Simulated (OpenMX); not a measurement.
Crystal: NbTe2.

```
Te Nb
1.0
     3.72046    0.00000    0.00000
    -1.86023    3.22202    0.00000
     0.00000    0.00000    7.14827
Te Nb
2 1
Cartesian
  0.0000 2.1480 1.8183
  1.8602 1.0740 5.3300
  0.0000 0.0000 0.0000
```

Measurements of this composition are mostly on another form, of space group No. 12.

* Program: OpenMX 3.8.5
* Task: single point
* Functional: PBE
* Potentials or basis: OpenMX 2013 PBE set, Te7.0-s3p2d2f1, Nb7.0-s3p2d2, grid cutoff 500 Ry
* k mesh: 9 × 9 × 5
* Occupations: fermi-dirac, width 0.05 eV
* Spin: no spin polarisation

On this cell: pressure 0.9 GPa; largest force 0.406 eV/Å; band gap on the k mesh none (metal or under the smearing width).

The same run follows on a disturbed copy (atoms moved at random, drawn with an rms of 0.05 Å):

```
CELL_PARAMETERS angstrom
3.72046 0.00000 0.00000
-1.86023 3.22202 0.00000
0.00000 0.00000 7.14827
ATOMIC_POSITIONS crystal
Te 0.33429 0.67666 0.25116
Te 0.67594 0.34340 0.74120
Nb 0.00660 0.00327 0.99994
```

Question: What does the disturbed cell give?

Answer: The energy (extrapolated to zero smearing) moves by +2.5 meV/atom; pressure 0.8 GPa; largest force 0.606 eV/Å; band gap on the k mesh none (metal or under the smearing width).

Forces in eV/Å, atoms in the order of the input:
```
Te   0.160 -0.082  0.578
Te  -0.027 -0.079 -0.106
Nb  -0.146  0.161 -0.475
```

Caveats: the basis of atomic orbitals isn't converged, which shifts pressures, moduli and gaps; this functional lacks dispersion, which binds the layers, so the pressure and a relaxed spacing across them are unreliable (some runs).

Of two timed runs behind this (PBE single point; inputs of 3 atoms), the shorter took 2.7 min of wall time and the longer 2.9 min, on one thread of Intel Xeon 6975P-C (Granite Rapids). Launch command: `openmx NbTe2.dat -nt 1 > NbTe2.std`. The hosts were shared with other jobs, which can slow a run.
